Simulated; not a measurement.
Predict the output of the script below (Python API).

`vo2.py`:
```python
"""Dry run for VO2: grids, bands and k-points."""

from dataclasses import replace
import warnings

import dft
import numpy as np

FUNCTIONAL = "pbesol"
VDW = "d3bjatm"
SMEARING = "Fermi-Dirac"
SIGMA = 0.05
MESH = (8, 5, 3)
SCF_TOL = 1e-05


def main() -> None:
    warnings.simplefilter("ignore", dft.DeckWarning)

    vectors = np.array([
        [2.937993, 0.0, 0.0],
        [-0.032434, 4.949525, 0.0],
        [-0.394489, -0.008301, 9.34906],
    ])
    xtal = (
        dft.Lattice.of(vectors)
        .atom("V", (0.239073, 0.57711, 0.361882))
        .atom("V", (0.243825, 0.918722, 0.859885))
        .atom("V", (0.751929, 0.41819, 0.63643))
        .atom("V", (0.762559, 0.071401, 0.13317))
        .atom("O", (0.741076, 0.704709, 0.477086))
        .atom("O", (0.266073, 0.205254, 0.02181))
        .atom("O", (0.756543, 0.794982, 0.977674))
        .atom("O", (0.256781, 0.289096, 0.526334))
        .atom("O", (0.735098, 0.117769, 0.766353))
        .atom("O", (0.774049, 0.392797, 0.261868))
        .atom("O", (0.234701, 0.894904, 0.239301))
        .atom("O", (0.238292, 0.615066, 0.738208))
        .moments(V=1.5)
    )

    calc = (
        xtal.calculation()
        .spin("collinear")
        .hubbard("V", "d", u_eff=4.5)
        .accuracy("low")
        .basis(47 * dft.Ry, xc_grid=2)
        .functional(FUNCTIONAL, dispersion=VDW)
        .occupations(SMEARING, width=SIGMA)
        .kpoints(*MESH)
        .scf(tolerance=SCF_TOL)
    )
    for repeats in [(1, 1, 1), (2, 1, 1), (2, 2, 1), (2, 2, 2)]:
        told = replace(calc, crystal=xtal.supercell(*repeats)).session().plan(dry_run=True).describe()
        print(repeats, "bands", told.n_bands, "plane waves", tuple(told.n_pw_range), "k-points", len(told.kweights), "grid", tuple(told.fft_dense), "symmetry operations", told.n_sym_ops)


if __name__ == "__main__":
    main()
```

```console
$ python vo2.py
(1, 1, 1) bands 65 plane waves (4957, 5022) k-points 61 grid (25, 45, 80) symmetry operations 1
(2, 1, 1) bands 130 plane waves (9956, 10010) k-points 61 grid (50, 45, 80) symmetry operations 2
(2, 2, 1) bands 260 plane waves (19938, 20008) k-points 61 grid (50, 90, 80) symmetry operations 4
(2, 2, 2) bands 520 plane waves (39880, 40006) k-points 61 grid (50, 90, 160) symmetry operations 8
```

The structure comes from a database and needn't be a stable phase.

The run behind this (12 atoms in its input) took 4.1 s of wall time on one thread of Arm Neoverse V2. The host was shared with other jobs. The program was a development build.
